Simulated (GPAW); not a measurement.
# TaC (Fm-3m) in GPAW: single point with PBEsol+U

Aim: the single point of TaC with PBEsol+U.

Program: GPAW 26.7.0. These are calculated values, not measurements. Logs are shortened: lines on timing, memory, paths and dates and some standing lists are left out, and cuts for length are marked. The log counts tension as positive stress, the text compression.

**1. The crystal as given**

Symmetry: Fm-3m, No. 225, cubic system. The conventional cell has a = 4.446 Å, b = 4.446 Å, c = 4.446 Å, α = 90.00°, β = 90.00°, γ = 90.00°. Around Ta (site symmetry m-3m) lie 6 C at 2.22 Å. C (site symmetry m-3m) has 6 Ta at 2.22 Å as nearest neighbours.

**2. Single point, PBEsol+U**

The input, run.py:

```python
from ase import Atoms
from ase.dft.bandgap import bandgap
from ase.io import write
from ase.units import GPa
from gpaw import GPAW, PW, setup_paths

setup_paths.insert(0, '.')

atoms = Atoms(['Ta', 'C'],
              cell=[[0.0, 2.223, 2.223],
                    [2.223, 0.0, 2.223],
                    [2.223, 2.223, 0.0]],
              scaled_positions=[[0.0, 0.0, 0.0],
                                [0.5, 0.5, 0.5]],
              pbc=True)

calc = GPAW(mode=PW(650),
            xc='PBEsol',
            kpts={'size': (8, 8, 8), 'gamma': True},
            occupations={'name': 'fermi-dirac', 'width': 0.05},
            setups={'Ta': ':d,3.0'},
            nbands=19,
            maxiter=120,
            txt='gpaw.txt')
atoms.calc = calc
energy = atoms.get_potential_energy()
forces = atoms.get_forces()
stress = atoms.get_stress()
calc.write('gs.gpw')
write('result.traj', atoms)
print(f'Energy: {energy:.6f} eV')
print('Forces (eV/A):')
print(forces.round(4))
print('Stress (GPa):', (stress / GPa).round(3))
print('Fermi level:', round(calc.get_fermi_level(), 4), 'eV')
print(f'Gap: {bandgap(calc)[0]:.4f} eV, direct: {bandgap(calc, direct=True)[0]:.4f} eV')
```

Potentials or basis: PAW data sets generated in the run's folder for this functional, pw.

Run with:

```console
$ gpaw-setup -f PBEsol C Ta
$ OMP_NUM_THREADS=1 python run.py
```

gpaw.txt:

```text
__  _  _
 | _ |_)|_||  |
 |__||  | ||/\| - 26.7.0

Input parameters:
  mode=PW(ecut=650.0),
  kpts=MonkhorstPack(size=(8, 8, 8), gamma=True),
  maxiter=120,
  nbands=19,
  occupations=Occupations(name='fermi-dirac', width=0.05),
  setups={'Ta': ':d,3.0'},
  xc=XC(name='PBEsol')

Diagonalizing LCAO Hamiltonian
Converting LCAO to pw mode

              C

       Ta

Atoms  # Å, Bohr magnetons
|   | symbol |        x |        y |        z |    initial magnetic moments |
|---|--------|----------|----------|----------|-----------------------------|
| 0 |     Ta | 0.000000 | 0.000000 | 0.000000 | ( 0.0000,  0.0000,  0.0000) |
| 1 |      C | 2.223000 | 2.223000 | 2.223000 | ( 0.0000,  0.0000,  0.0000) |

Unit cell  # Å
| periodic |        x |        y |        z |  lengths |    angles |
|----------|----------|----------|----------|----------|-----------|
|      yes | 0.000000 | 2.223000 | 2.223000 | 3.143797 | 60.000000 |
|      yes | 2.223000 | 0.000000 | 2.223000 | 3.143797 | 60.000000 |
|      yes | 2.223000 | 2.223000 | 0.000000 | 3.143797 | 60.000000 |

Number of symmetries: 48
Symmetry operations  # r_c * U_cc + t_c -> r_c
|    | kind |            matrix            |
|----|------|------------------------------|
|  0 |  σ   |  1, 0, 0,  1, 0,-1,  1,-1, 0 |
|  1 |  C2  |  1, 0, 0,  1,-1, 0,  1, 0,-1 |
|  2 |  E   |  1, 0, 0,  0, 1, 0,  0, 0, 1 |
|  3 |  σ   |  1, 0, 0,  0, 0, 1,  0, 1, 0 |
|  4 |  C4  |  1, 0,-1,  1, 0, 0,  1,-1, 0 |
|  5 |  S6  |  1, 0,-1,  1,-1, 0,  1, 0, 0 |
|  6 |  σ   |  1, 0,-1,  0, 1,-1,  0, 0,-1 |
|  7 |  C3  |  1, 0,-1,  0, 0,-1,  0, 1,-1 |
|  8 |  S6  |  1,-1, 0,  1, 0, 0,  1, 0,-1 |
|  9 |  C4  |  1,-1, 0,  1, 0,-1,  1, 0, 0 |
| 10 |  C3  |  1,-1, 0,  0,-1, 1,  0,-1, 0 |
| 11 |  σ   |  1,-1, 0,  0,-1, 0,  0,-1, 1 |
| 12 |  σ   |  0, 1, 0,  1, 0, 0,  0, 0, 1 |
| 13 |  C4  |  0, 1, 0,  0, 1,-1, -1, 1, 0 |
| 14 |  C3  |  0, 1, 0,  0, 0, 1,  1, 0, 0 |
| 15 |  S6  |  0, 1, 0, -1, 1, 0,  0, 1,-1 |
| 16 |  C2  |  0, 1,-1,  1, 0,-1,  0, 0,-1 |
| 17 |  σ   |  0, 1,-1,  0, 1, 0, -1, 1, 0 |
| 18 |  S4  |  0, 1,-1,  0, 0,-1,  1, 0,-1 |
| 19 |  C4  |  0, 1,-1, -1, 1, 0,  0, 1, 0 |
| 20 |  C3  |  0, 0, 1,  1, 0, 0,  0, 1, 0 |
| 21 |  σ   |  0, 0, 1,  0, 1, 0,  1, 0, 0 |
| 22 |  S6  |  0, 0, 1,  0,-1, 1, -1, 0, 1 |
| 23 |  C4  |  0, 0, 1, -1, 0, 1,  0,-1, 1 |
| 24 |  S4  |  0, 0,-1,  1, 0,-1,  0, 1,-1 |
| 25 |  C3  |  0, 0,-1,  0, 1,-1,  1, 0,-1 |
| 26 |  C2  |  0, 0,-1,  0,-1, 0, -1, 0, 0 |
| 27 |  S6  |  0, 0,-1, -1, 0, 0,  0,-1, 0 |
| 28 |  S4  |  0,-1, 1,  1,-1, 0,  0,-1, 0 |
| 29 |  C4  |  0,-1, 1,  0, 0, 1, -1, 0, 1 |
| 30 |  C2  |  0,-1, 1,  0,-1, 0,  1,-1, 0 |
| 31 |  σ   |  0,-1, 1, -1, 0, 1,  0, 0, 1 |
| 32 |  C3  |  0,-1, 0,  1,-1, 0,  0,-1, 1 |
| 33 |  S6  |  0,-1, 0,  0, 0,-1, -1, 0, 0 |
| 34 |  S4  |  0,-1, 0,  0,-1, 1,  1,-1, 0 |
| 35 |  C2  |  0,-1, 0, -1, 0, 0,  0, 0,-1 |
| 36 |  C2  | -1, 1, 0,  0, 1, 0,  0, 1,-1 |
| 37 |  S6  | -1, 1, 0,  0, 1,-1,  0, 1, 0 |
| 38 |  S4  | -1, 1, 0, -1, 0, 1, -1, 0, 0 |
| 39 |  C3  | -1, 1, 0, -1, 0, 0, -1, 0, 1 |
| 40 |  S6  | -1, 0, 1,  0, 0, 1,  0,-1, 1 |
| 41 |  C2  | -1, 0, 1,  0,-1, 1,  0, 0, 1 |
| 42 |  C3  | -1, 0, 1, -1, 1, 0, -1, 0, 0 |
| 43 |  S4  | -1, 0, 1, -1, 0, 0, -1, 1, 0 |
| 44 |  C2  | -1, 0, 0,  0, 0,-1,  0,-1, 0 |
| 45 |  i   | -1, 0, 0,  0,-1, 0,  0, 0,-1 |
| 46 |  σ   | -1, 0, 0, -1, 1, 0, -1, 0, 1 |
[... 67 lines left out ...]
    |------|--------|-------------|----------|
    |   5s |  2.000 |     -72.818 |    1.365 |
    |   6s |  2.000 |      -5.457 |    1.365 |
    |   5p |  6.000 |     -39.444 |    1.349 |
    |   6p |  0.000 |      -1.369 |    1.349 |
    |   5d |  3.000 |      -3.632 |    1.307 |
    |    d |        |      23.579 |    1.307 |

    Using partial waves for Ta as LCAO basis

  C:
    name:    Carbon
    Z:       6.0
    valence: 4
    core:    2
    charge:  0.0  # [|e|]
    compensation charges:
      type: gauss
      rc: 0.20  # [Å]
      lmax: 2
    cutoffs:
      filter: 1.14  # [Å]
      core: 1.14  # [Å]
    projectors
    | kind |    occ | energy [eV] | rcut [Å] |
    |------|--------|-------------|----------|
    |   2s |  2.000 |     -13.648 |    0.635 |
    |   2p |  2.000 |      -5.232 |    0.635 |
    |    s |        |      13.563 |    0.635 |
    |    p |        |      21.979 |    0.635 |
    |    d |        |       0.000 |    0.635 |

    Using partial waves for C as LCAO basis

Reference energy: -425069.102274  # eV

eigensolver:
  PPCG
  Converge bands: occupied
  niter=2

density mixing:
  MSR1-Mixer
  Pratt-step length: 0.05
  Maximum mixing coefficient: 0.75
  Old densities: 10
  SVD Regularization: 0.005
  Good broyden scale: 1.0
  Trust region scale: 1.0
  Backstep threshold: 4.0
  History deletion threshold: 6.0
  Fourier metric: weight=20.0, sigma=0.015

occupation numbers:
  Fermi-Dirac:
    width: 0.0500  # eV

poisson solver:
  ecut: 5200.0  # eV

xc functional:
  name: PBEsol with 2 nearest neighbor stencil

convergence criteria:
- Maximum [total energy] change in last 3 cyles: 0.0005 eV / valence electron
- Maximum integral of absolute [dens]ity change: 0.0001 electrons / valence electron
- Maximum integral of absolute [eigenst]ate change: 4e-08 eV^2 / valence electron
maximum number of iterations: 120

SCF iterations
|iter     | |      energy | eigst |  dens |
|---------|-|-------------|-------|-------|
|iter:   1| |  -20.659472 | +0.06 |       |
|iter:   2| |  -19.976509 | -2.55 | -0.82 |
|iter:   3| |  -18.238515 | -1.48 | -0.88 |
|iter:   4| |  -18.259864 | -3.33 | -1.68 |
|iter:   5| |  -18.275673 | -3.40 | -1.93 |
|iter:   6| |  -18.276021 | -5.28 | -2.85 |
|iter:   7| |  -18.276059c| -6.37 | -3.51 |
|iter:   8| |  -18.276066c| -6.90 | -3.96 |
|iter:   9| |  -18.276066c| -8.11c| -4.93c|

Converged in 9 steps
Energy contributions relative to reference atoms: (reference = -425069.102274)

Energy contributions:
  Kinetic:          16.092867
  Coulomb:         -17.347079
  Zero:             -0.117717
  External:          0.000000
  Xc:              -16.900875
  Entropy:          -0.006525
  Spinorbit:         0.000000
  ----------------------------
  Free energy:     -18.279329
  Extrapolated:    -18.276066

dipole moment: (-16.015529, -16.015529, -16.015529)  # |e|*Ang

Fermi level: 14.653
Eigenvalues  # (at kpt = [0.000, 0.000, 0.000])
| band index |      eig [eV] | occ [0-2] |
|------------|---------------|-----------|
|          0 |       -54.745 |     2.000 |
|        ... |               |           |
|          3 |       -21.180 |     2.000 |
|          4 |        -0.592 |     2.000 |
|          5 |        13.276 |     2.000 |
|          6 |        13.276 |     2.000 |
|          7 |        13.276 |     2.000 |
|          8 |        13.813 |     2.000 |
[... 8 lines left out ...]
|         17 |        38.416 |     0.000 |
|         18 |        40.547 |     0.000 |

No gap
No difference between direct/indirect transitions

Forces  # eV/Ang
|        x |       y |       z |
|----------|---------|---------|
| -0.00000 | 0.00000 | 0.00000 |  # Ta   0
|  0.00000 | 0.00000 | 0.00000 |  # C    1

Stress tensor  # eV/Ang^3
|         x |         y |         z |
|-----------|-----------|-----------|
| -0.040573 |  0.000000 |  0.000000 |
|  0.000000 | -0.040573 | -0.000000 |
|  0.000000 | -0.000000 | -0.040573 |

# Writing to gs.gpw (mode='')
```

Wall time 9.6 s (1 thread of AMD EPYC 9B14 (Zen 4), shared host); peak memory 0.15 GiB.

Results:

```
Free energy            : -18.2793 eV
Pressure               : 6.5 GPa
Band gap on the k mesh : none (metal or under the smearing width)
```

Levels at points of the mesh, in eV from the Fermi level:
```tsv
k point	band 5	band 6	band 7	band 8	band 9	band 10	band 11	band 12	band 13	band 14
(0.00, 0.00, 0.00)	-15.24	-1.38	-1.38	-1.38	-0.84	-0.84	-0.84	0.43	0.43	6.23
(0.50, 0.50, 0.00)	-13.00	-5.09	-4.71	-2.16	-2.16	2.42	4.24	4.24	6.47	7.91
(0.50, 0.50, 0.50)	-10.71	-9.13	-5.75	-5.75	2.79	2.79	3.66	4.83	9.79	9.79
```

Caveat: the cutoff is short for stress and forces, so pressures can be off by a GPa or more; U without spin polarisation on a metal has little footing; the U is typed as a test and isn't derived for this compound.
